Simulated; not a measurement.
# W2N3 (Cm)

The calculation used an electronic-structure code, DFT PBEsol, scalar-relativistic, plane waves, PAW.

Cutoff 420 eV; k points 8×8×8 on the computed 10-atom cell (Γ-centred); Gaussian smearing, width 0.10 eV; no spin polarisation.

The structure is relaxed at this level of theory with its symmetry kept. Whether it is the stable form of this composition wasn't checked.

It takes space group Cm (No. 8, monoclinic). The conventional cell has a = 4.978 Å, b = 8.566 Å, c = 5.315 Å, α = 90.00°, β = 108.34°, γ = 90.00°. W (site symmetry 1) is surrounded by 6 N at 2.08 to 2.10 Å. W (site symmetry m) is surrounded by 6 N at 2.05 to 2.08 Å. W (site symmetry m) has 6 N at 1.98 to 2.10 Å as nearest neighbours. N (site symmetry m) has 4 W at 1.98 to 2.10 Å as nearest neighbours. N (site symmetry 1) has 4 W at 2.00 to 2.10 Å as nearest neighbours. Around N (site symmetry 1) lie 4 W at 2.08 to 2.09 Å. N (site symmetry m) has 4 W at 2.08 to 2.10 Å as nearest neighbours.

| Quantity | Value |
| --- | --- |
| Volume per atom | 10.76 Å³ |
| Formation energy from the elements' standard states (uncorrected) | -0.608 eV/atom |
| Kohn–Sham band gap | none (metal) |
| Density of states at the Fermi level | 0.27 states/eV per cell (so small that it hangs on the mesh: a semimetal, or crossings between mesh points) |
| Löwdin character within 0.5 eV of the Fermi level | W 5d 70 %, N 2p 25 % |
| Bulk modulus | 282 GPa |
| Its pressure derivative | 4.3 |
| Bader charges (e) | W (2 in the cell) 1.82, W (1 in the cell) 1.77, W (1 in the cell) 2.42, N (1 in the cell) -1.31, N (2 in the cell) -1.30, N (2 in the cell) -1.30, N (1 in the cell) -1.31 |

Spin-orbit coupling is left out, which matters for the bands of heavy elements.

Time and hardware: 8 of the runs behind this took 1.2 s to 7.8 min of wall time each (median 3.5 min), on 1 to 4 threads of Arm Neoverse V1 or Arm Neoverse V2 (where recorded). For example: PBEsol fixed-volume relaxation (4 runs), 3.5 to 3.8 min each on 2 threads; PBEsol single point, 5.4 min on 2 threads; PBEsol cell relaxation, 7.8 min on 2 threads. The times give a sense of scale, and aren't a controlled comparison. Some hosts were shared, so the times are rough. The program was a development build.
